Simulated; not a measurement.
Li$_{3}$Hg, settings compared

Launch command:

```bash
dft run input.yaml --threads 1 --pin off --max-ram 2560MiB --backend cpu --events-out ev --progress --plain --runs-dir out
```

input.yaml:

```yaml
crystal:
  lattice:
    - [0.0, 3.334231, 3.334231]
    - [3.334231, 0.0, 3.334231]
    - [3.334231, 3.334231, 0.0]
  atoms:
    - { symbol: Li, position: [0.25, 0.25, 0.25] }
    - { symbol: Li, position: [0.75, 0.75, 0.75] }
    - { symbol: Hg, position: [0.0, 0.0, 0.0] }
    - { symbol: Li, position: [0.5, 0.5, 0.5] }
  symmetry: { tolerance: 0.0003 }
kpoints:
  mp_grid: { grid: [5, 5, 5], shift: [0, 0, 0] }
magnetization:
  spin_polarized: false
scf:
  occupations: { method: fermi_dirac }
hamiltonian:
  pseudopotentials: { kind: paw }
  xc: pbe
basis:
  ecutwfc: 420
output:
  forces: true
  stress: true
  eigenvalues: true
  write_density: true
  write_potential: true
  elf: true
  volumetric_format: npy
```

Origin of the cell: a database entry, scaled a little.

The smearing width isn't typed, so it takes its default of 0.1 eV.

Output of this run (shortened):

```
Pseudopotentials: kind: paw
Pseudopotential: Li, paw, valence charge 3, recommended cutoff 420 eV (normal), Li.paw
Pseudopotential: Hg, paw, valence charge 20, recommended cutoff 420 eV (normal), Hg.paw
Functional definition: PBE
  exchange = pbe_x(kappa = kappa, mu = beta*pi^2/3)
  correlation = pbe_c(beta = beta)
Crystal: 4 atoms, lattice volume = 74.134 Å³
Basis set: ecut = 420 eV, 1459 PW (Γ), exchange–correlation on 64×64×64 points (8 copies of the dense FFT grid, shifted against one another)
Bands: 19, of which v1, the nominal top of the filled ones, is band 15 counted from 1 (14 counted from 0)
Symmetry: 48 space group operations
Space group: Fm-3m (ITA 225), of the structure as read, at distance tolerance 1.3e-3 Å
k-points: 10 of 125
[… 4 lines left out …]
Initial density: superposition of atomic densities (neutral atoms: chi_scale 0, normalization atom), corrected by the library's trained network
Functional: x = pbe(κ = 0.804, μ = 0.219515), c = pbe(β = 0.066725)
SCF iter   1: F=—  HF=-14428.658213 eV  Δρ=1.00e-3  dr2=1.43e-3
SCF iter   2: F=—  HF=-14428.658341 eV  Δρ=6.13e-4  dr2=5.94e-4
SCF iter   3: F=—  HF=-14428.658168 eV  Δρ=1.65e-4  dr2=6.19e-5
SCF iter   4: F=—  HF=-14428.658133 eV  Δρ=9.41e-5  dr2=6.78e-6
SCF iter   5: F=—  HF=-14428.658132 eV  Δρ=2.16e-5  dr2=6.07e-7
SCF iter   6: F=—  HF=-14428.658132 eV  Δρ=9.95e-6  dr2=1.13e-7
SCF iter   7: F=-14428.658132 eV  HF=-14428.658132 eV  Δρ=2.12e-6  dr2=6.14e-9
SCF 1 converged in 7 iterations: F = -14428.658132 eV  dr2 = 6.14e-9
SCF converged after 7 iterations
Free energy (F): -14428.658132 eV
Harris-Foulkes:  -14428.658132 eV  (|F-HF|=2.85e-9)
Internal energy: -14428.578774 eV  (E = F + TS)
E sigma→0 (E₀):  -14428.618453 eV
Entropy (-TS):   -0.079358 eV (-19.839 meV/atom)
Fermi energy:    5.926594 eV
--- Per-component energies (eV) ---
  E_band       = -802.692571
  E_kinetic    = 668.126518
  E_local      = -3927.024107  (includes V_loc(G=0)·N_el)
  E_nonlocal   = -29.557596
  E_hartree    = 1633.667465
  E_xc         = -252.413370
  E_vxc        = -303.529535  (∫ρ·V_xc dr)
  E_paw        = -10006.308047  (= ΣΔE_a)
  E_vpaw       = -478.046682  (= ΣTr[D̂ρ^β])
  E_aug_tail   = 0.000974  (compensation charges beyond the density's cutoff)
  E_ewald      = -2515.070611
  E_smearing   = -0.079358  (= −TS)
  Σ components = -14428.658132   (vs F -14428.658132, Δ=0.00e0)
--- Forces (eV/Å), atoms counted from 1 ---
  atom   1  Li     0.000000     0.000000     0.000000
  atom   2  Li     0.000000     0.000000    -0.000000
  atom   3  Hg    -0.000000     0.000000    -0.000000
  atom   4  Li     0.000000     0.000000     0.000000
  max |Σ_I F_I| component: 6.94e-18 eV/Å
--- Stress (GPa, compression-positive) ---
       -1.286873      -0.000000       0.000000
        0.000000      -1.286873      -0.000000
        0.000000      -0.000000      -1.286873
  P = ⅓ Tr σ = -1.2869 GPa (-12.869 kbar)
```

The same input was run again with these changes:

1. `scf.lower_state_search` default → full; `basis.ecutwfc` 420 → "400 eV"; `scf.occupations.method` fermi_dirac → tetrahedron
2. `hamiltonian.dispersion` default → d4
3. `hamiltonian.xc` pbe → PBE-sol; `scf.max_iter` default → 80

```
 run            end  SCF iterations  P (GPa)  max force component (eV/Å)  moment (μB)  ΔE(σ→0) (meV/atom)
base      converged               7    -1.29                       0.000            –                   0
   1      converged               7    -1.37                       0.000            –               -5.24
   2      converged               7    -2.17                       0.000            –                   –
   3  input refused               0        –                           –            –                   –
```

Energies are compared only where functional, datasets, charge and starting cell are the same.

Caveats of the base run: no moments, though an odd count or open d shells may carry them; no spin-orbit coupling, though heavy elements are present; the k mesh is coarse if the cell is a metal.

Run 1: forces and stress under tetrahedra may miss the slope of the energy; the cutoff lies below the datasets' advice.

Time of the base run: 1.6 s on 1 thread of Arm Neoverse V2 (shared host), peak memory 0.37 GiB, from the program's own first density.
